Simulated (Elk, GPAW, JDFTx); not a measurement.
## BP: energy against volume and a worked fit

Symmetry: F-43m, No. 216, cubic system. The conventional cell has a = 4.538 Å, b = 4.538 Å, c = 4.538 Å, α = 90.00°, β = 90.00°, γ = 90.00°. P (site symmetry -43m) is surrounded by 4 B at 1.97 Å. B (site symmetry -43m) is surrounded by 4 P at 1.97 Å.

The cell was scaled at fixed shape and fractions and run with JDFTx, PseudoDojo-SR-PBEsol-0.4.1-standard, cutoff 1034 eV; PBEsol, k mesh 10 × 10 × 10 on the cell of 2 atoms, fermi-dirac occupations of 0.05 eV, no spin polarisation, no spin-orbit coupling. Energies are those that the program minimises, any entropy of the smearing included.

| V (Å³/atom) | energy over the lowest row (meV/atom) |
| --- | --- |
| 10.9807 | 15.48 |
| 11.2144 | 4.88 |
| 11.4480 | 0.00 |
| 11.6816 | ? |
| 11.9153 | 5.35 |
| 12.1489 | 14.67 |
| 12.3825 | 27.88 |

Q: Fit the third-order Birch-Murnaghan form, give V0, B0 and B′, and predict the energy left open.

A: With y = (V0/V)^(2/3), E = E0 + (9 V0 B0/16) [(y - 1)³ B′ + (y - 1)² (6 - 4y)]. Least squares through the rows shown give V0 = 11.5490 Å³/atom, E0 = -0.47 meV, B0 = 168.7 GPa (1 eV/Å³ = 160.218 GPa) and B′ = 3.76, with a largest miss of 0.01 meV. At V = 11.6816 the form with these constants gives 0.32 meV; the run gave 0.32 meV an atom. Other set-ups at this level, from all their volumes (Å³/atom, GPa): Elk, all-electron APW+lo, large basis: V0 11.544, B0 169.4; GPAW, PAW data sets generated for this functional: V0 11.570, B0 169.7. Measured volume: 11.7 Å³/atom at 299.8 K (arxiv:1906.04101), so the fit lies -1.3 % from it. Measured modulus: 174 GPa at 300 K (arxiv:1901.06272), so the fit lies -3.0 % from it. The runs are for a static lattice.

Wall-clock times with 2 atoms in the input, where recorded: PBEsol equation of state in GPAW, 96 s on one thread, on Arm Neoverse V1. The hosts were shared with other jobs.
